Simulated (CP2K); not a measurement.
Crystal: CSO.

```
S O C
1.0
     4.46375    0.00000    0.00000
    -1.43324    4.22740    0.00000
    -0.54242   -0.75665    4.14162
S O C
1 1 1
Direct
  0.31168 0.31168 0.99850
  0.78374 0.78374 0.43643
  0.58039 0.58039 0.24835
```

The cell comes from a database or a generator and needn't be the stable form of this composition.

Base run:

* Program: CP2K 2026.2
* Functional: PBEsol
* Potentials or basis: GTH_POTENTIALS S GTH-PBE-q6, O GTH-PBE-q6, C GTH-PBE-q4; TZVP-MOLOPT-GTH basis
* Density cutoff: 9524 eV
* k mesh: 7 × 7 × 7
* Occupations: fermi-dirac, width 0.05 eV
* Spin: no spin polarisation

Its results: band gap on the k mesh 4.97 eV, indirect (least direct gap 5.06 eV); pressure 0.1 GPa; largest force 0.497 eV/Å.

Problem. The run is repeated on the same cell with these changes: potentials or basis from GTH_POTENTIALS S GTH-PBE-q6, O GTH-PBE-q6, C GTH-PBE-q4; TZVP-MOLOPT-GTH basis to GTH_POTENTIALS S GTH-PBE-q6, O GTH-PBE-q6, C GTH-PBE-q4; DZVP-MOLOPT-SR-GTH basis; basis sets from S TZVP-MOLOPT-GTH-q6, O TZVP-MOLOPT-GTH-q6, C TZVP-MOLOPT-GTH-q4 to S DZVP-MOLOPT-SR-GTH-q6, O DZVP-MOLOPT-SR-GTH-q6, C DZVP-MOLOPT-SR-GTH-q4. What comes out?

Solution. Band gap on the k mesh 5.06 eV, indirect (least direct gap 5.12 eV); pressure 0.4 GPa; largest force 0.296 eV/Å.

Caveats: the potentials were made for another functional, which shifts forces and pressure; an odd mesh through Γ misses points on the zone boundary, where band edges often lie; the basis of atomic orbitals isn't converged, which shifts pressures, moduli and gaps.

Of two timed runs behind this (inputs of 3 atoms), the shorter took 14 s of wall time and the longer 67 s, on one thread of Arm Neoverse V1. Launch command: `OMP_NUM_THREADS=1 cp2k.psmp -i cso_charges.inp -o cso_charges.out`. The hosts were shared with other jobs.
